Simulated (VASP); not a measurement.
Runs of VASP 6.6.1 on NiBi. The structure is hexagonal, space group P6_3/mmc (No. 194). The conventional cell has a = 4.118 Å, b = 4.118 Å, c = 5.244 Å, α = 90.00°, β = 90.00°, γ = 120.00°. Bi (site symmetry -6m2) is surrounded by 6 Ni at 2.71 Å. Ni (site symmetry -3m) has 2 Ni at 2.62 Å and 6 Bi at 2.71 Å as nearest neighbours. The cell comes from a database or a generator and needn't be the stable form of this composition.

```tsv
task	level	potentials or basis	spin	U	fixed moment (μB)	cell	cutoff (eV)	smearing	LDAUTYPE	hund's J	atoms held fixed (from 0)	k mesh for the DOS	occupations for the DOS	gap on the mesh (eV)	pressure (GPa)	moment (μB)
single point	PBE	VASP PAW PBE potentials, release 64 (Bi_d_GW, Ni_GW)	collinear, ferromagnetic start	-	-	as given	550	gaussian 0.1 eV	-	-	-	-	-	none	(a)	0.00
relaxation of the atoms	PBEsol+U	VASP PAW PBE potentials, release 64 (Bi_d, Ni)	collinear, ferromagnetic start	Ni d U = 7 eV, J = 1.0 eV	-	atoms relaxed from: atoms moved at random, drawn with an rms of 0.1 Å	520	methfessel-paxton 0.1 eV	2	1	[0]	-	-	none	-6.7	0.00
atomic charges	PBEsol+D3(BJ)+U	VASP PAW PBE potentials, release 64 (Bi_d, Ni)	collinear, random start	Ni d U = 1 eV	0	as given	520	methfessel-paxton 0.1 eV	-	-	-	-	-	-	-6.8	0.00
density of states	PBEsol+U	VASP PAW PBE potentials, release 64 (Bi_d, Ni)	collinear, ferromagnetic start	Ni d U = 3.5 eV, J = 0.5 eV	-	as given	520	methfessel-paxton 0.2 eV	1	0.5	-	12 × 12 × 8	tetrahedron	-	-	0.00
```

Alike in all rows: k mesh 8 × 8 × 5.

Problem. Estimate the missing entries.

Solution. (a) 2.7.

Caveats: spin-orbit coupling is left out, which moves the levels of the heavy elements; the PAW data sets were made with another functional, which shifts forces and pressure a little (some runs); the U is typed as a test and isn't derived for this compound (some runs); the total moment is fixed, so each spin has its own Fermi level (some runs); tetrahedron occupations give inexact forces and stress in metals (some runs).

A k mesh can miss the band edges, and the runs leave out spin-orbit coupling on Bi.

A gap of «none» marks a metal or a gap under the smearing width.

The runs don't all hold the same shells in valence.

Cost: 4 timed runs behind this (inputs of 4 atoms) needed 2.1 to 41 min of wall time each, on one MPI rank of Intel Xeon Platinum 8488C (Sapphire Rapids). For example: PBE single point, 2.7 min; PBEsol+U relaxation, 41 min. Launch command of the longest: `mpirun -np 1 vasp_std > vasp.out`. Each time covers all that its run computed. The hosts were shared with other jobs, which can slow a run.
